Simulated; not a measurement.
The system is Mn2B.

```
CELL_PARAMETERS angstrom
-2.57400 2.57400 2.10400
2.57400 -2.57400 2.10400
2.57400 2.57400 -2.10400
ATOMIC_POSITIONS crystal
Mn 0.83700 0.66300 0.50000
Mn 0.33700 0.83700 0.17400
Mn 0.16300 0.33700 0.50000
Mn 0.66300 0.16300 0.82600
B 0.75000 0.75000 0.00000
B 0.25000 0.25000 0.00000
```

Base run:

- Program: an electronic-structure code
- Functional: PBEsol
- Potentials or basis: built-in PAW
- Cutoff: 420 eV (not typed: the program's choice for these potentials)
- k mesh: 7 × 7 × 7
- Occupations: fermi-dirac, width 0.05 eV
- Spin: collinear spin, ferromagnetic start
- Starting moments: [3.0, 3.0, 3.0, 3.0, 0.0, 0.0] μB
- Fixed moment: 12 μB

Its results: pressure 22.5 GPa; site moments Mn +2.75; B -0.09 μB; largest force 0.380 eV/Å.

The run is repeated on the same cell with these changes: fixed moment from 12 μB to 24 μB; moments at the start from [3.0, 3.0, 3.0, 3.0, 0.0, 0.0] to [6.0, 6.0, 6.0, 6.0, 0.0, 0.0]. What comes out?

Pressure 173.0 GPa; site moments Mn +4.25; B +1.01 μB; largest force 0.063 eV/Å.

Caveats: the total moment is fixed, so each spin has its own Fermi level; the PAW data sets come from PBE, with cores solved anew for the run's functional, which leaves a small shift of forces and pressure; the thresholds are loose for stress; the pressure on the cell as given is tens of GPa (some runs).

Of two timed runs behind this (PBEsol single point; inputs of 6 atoms), the shorter took 8.1 s of wall time and the longer 9.3 s, on 2 threads of Intel Xeon Platinum 8488C (Sapphire Rapids). Launch command: `dft run input.yaml --threads 2 --pin off --max-ram 5632MiB --backend cpu --events-out ev --progress --plain --runs-dir out`. The hosts were shared, so the times are rough. The program was a development build.
